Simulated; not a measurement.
**Zr3Zn: atoms shaken at random, then relaxed with the cell**

Theory: DFT, LDA, all-electron LAPW, scalar-relativistic.

Command: `dft run input.yaml --threads 1 --pin off --max-ram 3072MiB --backend cpu --events-out ev --progress --plain --runs-dir out` The run took 19 min on 1 thread of Arm Neoverse V2, on a shared host, peak memory 1.5 GiB.

```yaml
crystal:
  lattice:
    - [-2.14017787, 2.14017787, 4.49100521]
    - [2.14017787, -2.14017787, 4.49100521]
    - [2.14017787, 2.14017787, -4.49100521]
  atoms:
    - { symbol: Zr, position: [0.73904033, 0.26685026, 0.5204968] }
    - { symbol: Zr, position: [0.2480365, 0.7141922, 0.46747591] }
    - { symbol: Zr, position: [0.49655277, 0.51048303, 0.01490459] }
    - { symbol: Zn, position: [-0.00886878, 0.00132782, -0.0269922] }
kpoints:
  mp_grid: { grid: [7, 7, 7] }
scf:
  occupations: { method: fermi_dirac, width: 0.05 }
hamiltonian:
  xc: lda
  pseudopotentials: { kind: all_electron, lapw: { basis_error: 0.001 } }
output:
  forces: true
  stress: true
relax:
  f_tol: 0.01
  max_steps: 80
  cell: {}
```

The cell is the one relaxed in the Materials Project (mp-972088); entries there can be hypothetical. The listed cell was then made from it by scaling, straining or moving an atom.

Each frame lists the cell vectors (Å), then Cartesian positions (Å) and forces (eV/Å). Free energies count from the first step, -342263.2473 eV.

The walk took 5 evaluations in all; steps that aren't listed are left out.

Step 1: E = 0.0 meV, P = -5.54 GPa

```
cell -2.1402 2.1402 4.4910 2.1402 -2.1402 4.4910 2.1402 2.1402 -4.4910
Zr    0.1034    2.1245    2.1799    -1.267   0.046   0.321
Zr    1.9981    0.0028    2.2219     1.669  -0.130  -0.097
Zr    0.0617    0.0021    4.4557    -0.532  -0.202   0.180
Zn   -0.0359   -0.0796    0.0874     0.130   0.286  -0.404
```

Step 2:

```
cell -2.0892 2.0882 4.3868 2.0832 -2.0907 4.3851 2.0906 2.0920 -4.3879
Zr   -0.0444    2.0777    2.1731
Zr    2.1362   -0.0126    2.1599
Zr   -0.0078   -0.0224    4.3693
Zn   -0.0150   -0.0426    0.0313
```

Step 3: E = -368.0 meV, P = -0.08 GPa

```
cell -2.0992 2.0953 4.3753 2.0924 -2.0953 4.3721 2.0995 2.0956 -4.3753
Zr   -0.0048    2.0735    2.1790     0.004  -0.001  -0.003
Zr    2.0914   -0.0220    2.1740    -0.005   0.001   0.012
Zr   -0.0065   -0.0216    4.3649     0.000  -0.005  -0.005
Zn   -0.0034   -0.0227   -0.0083     0.001   0.004  -0.005
```

**Question.** Give the energy and forces of step 2.

**Answer.** E = -325.0 meV, P = 0.57 GPa
```
Zr   -0.0444    2.0777    2.1731     0.638  -0.066   0.125
Zr    2.1362   -0.0126    2.1599    -0.733  -0.038   0.122
Zr   -0.0078   -0.0224    4.3693     0.007  -0.016   0.000
Zn   -0.0150   -0.0426    0.0313     0.088   0.119  -0.247
```

**Question.** How does the relaxation end?

**Answer.** It converges, with a = 5.282 Å, b = 5.281 Å, c = 5.282 Å, α = 133.25°, β = 133.27°, γ = 68.25° for the cell as listed; within 0.05 Å it has space group I4/mmm; smaller departures are within what the tolerances leave open. The last solve (on a basis chosen afresh for the final cell, so its energy is not quite comparable) gives E = -368.1 meV, P = 0.00 GPa:
```
cell -2.0966 2.0948 4.3727 2.0949 -2.0948 4.3719 2.0965 2.0947 -4.3727
Zr   -0.0036    2.0727    2.1766     0.000   0.000   0.000
Zr    2.0921   -0.0221    2.1772     0.000   0.000   0.000
Zr   -0.0040   -0.0221    4.3632     0.000   0.000   0.000
Zn   -0.0032   -0.0221   -0.0090     0.000   0.000   0.000
```
